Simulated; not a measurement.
# LaF3: the cost of one run

Method: DFT LDA, scalar-relativistic, plane waves, PAW.

A COD entry behind a cell of this session may itself be a prediction, so a difference from it is no test against experiment.

1 further run of the same task is left out (it didn't finish).

## 1. The structure to begin with

The structure is tetragonal, space group I4/mmm (No. 139). The conventional cell has a = 3.774 Å, b = 3.774 Å, c = 6.557 Å, α = 90.00°, β = 90.00°, γ = 90.00°. Around La (site symmetry 4/mmm) lie 12 F at 2.50 to 2.67 Å. Around F (site symmetry -4m2) lie 4 La at 2.50 Å and 4 F at 2.50 Å. F (site symmetry 4/mmm) has 8 F at 2.50 Å and 4 La at 2.67 Å as nearest neighbours.

As a file:

```cif
data_structure
_symmetry_space_group_name_H-M 'P 1'
_symmetry_Int_Tables_number 1
_cell_length_a 4.2275
_cell_length_b 4.2275
_cell_length_c 4.2275
_cell_angle_alpha 126.972
_cell_angle_beta 126.972
_cell_angle_gamma 78.297
_cell_volume 46.71
loop_
_atom_site_label
_atom_site_type_symbol
_atom_site_fract_x
_atom_site_fract_y
_atom_site_fract_z
_atom_site_occupancy
La1 La 0.00000 0.00000 0.00000 1
F1 F 0.25000 0.75000 0.50000 1
F2 F 0.75000 0.25000 0.50000 1
F3 F 0.50000 0.50000 0.00000 1
```

An earlier run on this cell at PBE gave 11.26 GPa at 11.677 Å³/atom (8×8×8 mesh), mesh gap 5.35 eV. The cell is compressed at this level.

## 2. At the given cell

Contents of input.yaml:

```yaml
crystal:
  lattice:
    - [-1.8872317953, 1.8872317953, 3.2784861413]
    - [1.8872317953, -1.8872317953, 3.2784861413]
    - [1.8872317953, 1.8872317953, -3.2784861413]
  atoms:
    - { symbol: La, position: [0.0, 0.0, 0.0] }
    - { symbol: F, position: [0.25, 0.75, 0.5] }
    - { symbol: F, position: [0.75, 0.25, 0.5] }
    - { symbol: F, position: [0.5, 0.5, 0.0] }
basis:
  ecutwfc: 420
  ecutrho_ratio: 4
kpoints:
  mp_grid: { grid: [8, 8, 8] }
hamiltonian:
  xc: lda
scf:
  occupations: { method: gaussian, width: 0.05 }
output:
  forces: true
  stress: true
  eigenvalues: true
relax:
  f_tol: 0.02
  max_steps: 40
  cell: { stress_tol: 0.2, fix: [volume] }
```

The run is started by

```
> dft run input.yaml --threads 4 --pin off --max-ram 6144MiB --backend cpu --events-out ev --progress --plain --runs-dir out
```

What time and memory should one allow on 4 threads of Arm Neoverse V1, shared host?

About 2.1 s, with a peak of 0.38 GiB.
